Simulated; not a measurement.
A plane-wave DFT run (scalar-relativistic PAW potentials unless the input names others): input and command.

```yaml
crystal:
  lattice:
    - [1.4244486299, 0.8224057999, 4.6732136186]
    - [-1.4244486299, 0.8224057999, 4.6732136186]
    - [0.0, -1.6448115998, 4.6732136186]
  atoms:
    - { symbol: Li, position: [0.0, 0.0, 0.0] }
    - { symbol: Co, position: [0.5, 0.5, 0.5] }
    - { symbol: O, position: [0.2390472497, 0.2390472497, 0.2390472497] }
    - { symbol: O, position: [0.7609527503, 0.7609527503, 0.7609527503] }
basis:
  ecutwfc: 420
kpoints:
  mp_grid: { grid: [12, 12, 12] }
hamiltonian:
  xc: pbe
scf:
  occupations: { method: gaussian, width: 0.02 }
  max_iter: 80
output:
  forces: true
  eigenvalues: true
  stress: true
accuracy: 2.5
```

```bash
dft run input.yaml --threads 1 --pin off --max-ram 2560MiB --backend cpu --events-out ev --progress --plain --runs-dir out
```

Task: Will this input run?

Result: The program refuses it, because of a value of the wrong type (accuracy: not typed → 2.5). Without that key it is accepted.

Abridged log:
```
Error: YAML parse error: error: line 24 column 1: unknown variant `2.5`, expected one of low, medium, high
  --> <input>:24:1
   |
22 |   eigenvalues: true
23 |   stress: true
24 | accuracy: 2.5
   | ^ unknown variant `2.5`, expected one of low, medium, high
```